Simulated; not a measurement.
Crystal: TlCl.

```
Tl Cl
1.0
     3.83400    0.00000    0.00000
     0.00000    3.83400    0.00000
     0.00000    0.00000    3.83400
Tl Cl
1 1
Direct
  0.00000 0.00000 0.00000
  0.50000 0.50000 0.50000
```

Base run:

```yaml
Program: an electronic-structure code
Functional: PBE
Potentials_or_basis: all-electron LAPW, scalar-relativistic
Cutoff: 146 eV (chosen from the basis error)
Basis_error_allowed: 0.001 eV/atom
k_mesh: 7 × 7 × 7
Occupations: gaussian, width 0.019 eV
Spin: no spin polarisation
```

Its results: pressure 1.3 GPa.

Q: The run is repeated on the same cell with these changes: functional from PBE to PBEsol; occupations from gaussian, width 0.019 eV to fermi-dirac, width 0.05 eV. What comes out?

A: Pressure -1.3 GPa.

Wall times with 2 atoms in the input: PBE single point, 4.2 s; PBEsol band structure, 5.7 s. They ran on one thread of Arm Neoverse V2. Each time covers all that its run computed. The hosts were shared, and the program was a development build.
